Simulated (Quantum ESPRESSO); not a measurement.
Input of a Quantum ESPRESSO 7.5 run:

File pw.in:

```
&CONTROL
  calculation = 'scf'
  prefix = 'pwscf'
  outdir = './tmp'
  pseudo_dir = './pseudo'
  tprnfor = .true.
  tstress = .true.
  disk_io = 'low'
/
&SYSTEM
  ibrav = 0
  nat = 3
  ntyp = 2
  ecutwfc = 55
  ecutrho = 440
  nbnd = 26
  input_dft = 'pbesol'
  occupations = 'smearing'
  smearing = 'fd'
  degauss = 0.00367493
  nspin = 2
  starting_magnetization(1) = 0.3158
  starting_magnetization(2) = 0
/
&ELECTRONS
  conv_thr = 6d-10
  electron_maxstep = 120
  mixing_beta = 0.3
/
ATOMIC_SPECIES
Tb   158.9254 Tb.paw.z_19.atompaw.wentzcovitch.v1.2.upf
O     15.9990 O.pbe-n-kjpaw_psl.0.1.UPF
CELL_PARAMETERS angstrom
   0.0000000000    2.6100000000    2.6100000000
   2.6100000000    0.0000000000    2.6100000000
   2.6100000000    2.6100000000    0.0000000000
ATOMIC_POSITIONS crystal
Tb     0.0000000000    0.0000000000    0.0000000000
O      0.7500000000    0.7500000000    0.7500000000
O      0.2500000000    0.2500000000    0.2500000000
K_POINTS automatic
9 9 9 0 0 0
```

File bands.in:

```
&CONTROL
  calculation = 'bands'
  prefix = 'pwscf'
  outdir = './tmp'
  pseudo_dir = './pseudo'
  disk_io = 'low'
  verbosity = 'high'
/
&SYSTEM
  ibrav = 0
  nat = 3
  ntyp = 2
  ecutwfc = 55
  ecutrho = 440
  nbnd = 26
  input_dft = 'pbesol'
  occupations = 'smearing'
  smearing = 'fd'
  degauss = 0.00367493
  nspin = 2
  starting_magnetization(1) = 0.3158
  starting_magnetization(2) = 0
/
&ELECTRONS
  conv_thr = 1d-08
  electron_maxstep = 120
  mixing_beta = 0.3
  diago_full_acc = .true.
  startingwfc = 'random'
/
ATOMIC_SPECIES
Tb   158.9254 Tb.paw.z_19.atompaw.wentzcovitch.v1.2.upf
O     15.9990 O.pbe-n-kjpaw_psl.0.1.UPF
CELL_PARAMETERS angstrom
   0.0000000000    2.6100000000    2.6100000000
   2.6100000000    0.0000000000    2.6100000000
   2.6100000000    2.6100000000    0.0000000000
ATOMIC_POSITIONS crystal
Tb     0.0000000000    0.0000000000    0.0000000000
O      0.7500000000    0.7500000000    0.7500000000
O      0.2500000000    0.2500000000    0.2500000000
K_POINTS crystal
60
 0.0000000000  0.0000000000  0.0000000000 1
 0.0625000000  0.0000000000  0.0625000000 1
 0.1250000000  0.0000000000  0.1250000000 1
 0.1875000000  0.0000000000  0.1875000000 1
 0.2500000000  0.0000000000  0.2500000000 1
 0.3125000000  0.0000000000  0.3125000000 1
 0.3750000000  0.0000000000  0.3750000000 1
 0.4375000000  0.0000000000  0.4375000000 1
 0.5000000000  0.0000000000  0.5000000000 1
 0.5000000000  0.0625000000  0.5625000000 1
 0.5000000000  0.1250000000  0.6250000000 1
 0.5000000000  0.1875000000  0.6875000000 1
 0.5000000000  0.2500000000  0.7500000000 1
 0.4375000000  0.3125000000  0.7500000000 1
 0.3750000000  0.3750000000  0.7500000000 1
 0.3375000000  0.3375000000  0.6750000000 1
 0.3000000000  0.3000000000  0.6000000000 1
 0.2625000000  0.2625000000  0.5250000000 1
 0.2250000000  0.2250000000  0.4500000000 1
 0.1875000000  0.1875000000  0.3750000000 1
 0.1500000000  0.1500000000  0.3000000000 1
 0.1125000000  0.1125000000  0.2250000000 1
 0.0750000000  0.0750000000  0.1500000000 1
 0.0375000000  0.0375000000  0.0750000000 1
 0.0000000000  0.0000000000  0.0000000000 1
 0.0625000000  0.0625000000  0.0625000000 1
 0.1250000000  0.1250000000  0.1250000000 1
 0.1875000000  0.1875000000  0.1875000000 1
 0.2500000000  0.2500000000  0.2500000000 1
 0.3125000000  0.3125000000  0.3125000000 1
 0.3750000000  0.3750000000  0.3750000000 1
 0.4375000000  0.4375000000  0.4375000000 1
 0.5000000000  0.5000000000  0.5000000000 1
 0.5250000000  0.4500000000  0.5250000000 1
 0.5500000000  0.4000000000  0.5500000000 1
 0.5750000000  0.3500000000  0.5750000000 1
 0.6000000000  0.3000000000  0.6000000000 1
 0.6250000000  0.2500000000  0.6250000000 1
 0.5833333333  0.2500000000  0.6666666667 1
 0.5416666667  0.2500000000  0.7083333333 1
 0.5000000000  0.2500000000  0.7500000000 1
 0.5000000000  0.2857142857  0.7142857143 1
 0.5000000000  0.3214285714  0.6785714286 1
 0.5000000000  0.3571428571  0.6428571429 1
 0.5000000000  0.3928571429  0.6071428571 1
 0.5000000000  0.4285714286  0.5714285714 1
 0.5000000000  0.4642857143  0.5357142857 1
 0.5000000000  0.5000000000  0.5000000000 1
 0.4821428571  0.4821428571  0.5357142857 1
 0.4642857143  0.4642857143  0.5714285714 1
 0.4464285714  0.4464285714  0.6071428571 1
 0.4285714286  0.4285714286  0.6428571429 1
 0.4107142857  0.4107142857  0.6785714286 1
 0.3928571429  0.3928571429  0.7142857143 1
 0.3750000000  0.3750000000  0.7500000000 1
 0.6250000000  0.2500000000  0.6250000000 1
 0.5937500000  0.1875000000  0.5937500000 1
 0.5625000000  0.1250000000  0.5625000000 1
 0.5312500000  0.0625000000  0.5312500000 1
 0.5000000000  0.0000000000  0.5000000000 1
```

Potentials or basis: SSSP 1.3 efficiency PBE.

The run is started by

```bash
$ OMP_NUM_THREADS=1 mpirun -n 2 pw.x -nk 2 -in pw.in > pw.out
$ OMP_NUM_THREADS=1 mpirun -n 2 pw.x -nk 2 -in bands.in > bands.out
```

(1) Estimate the site moments.

(2) Estimate the pressure.

Results:

(1) Tb +6.24; O +0.33 μB.

(2) 5.7 GPa.

Caveat: the potentials were made for another functional, which shifts forces and pressure; the magnetic or orbital state may not be the lowest.

Timing: a run of the PBEsol band structure behind this (3 atoms in its input) took 2.2 min on 2 MPI ranks of Arm Neoverse V2. The host was shared with other jobs, which can slow a run.
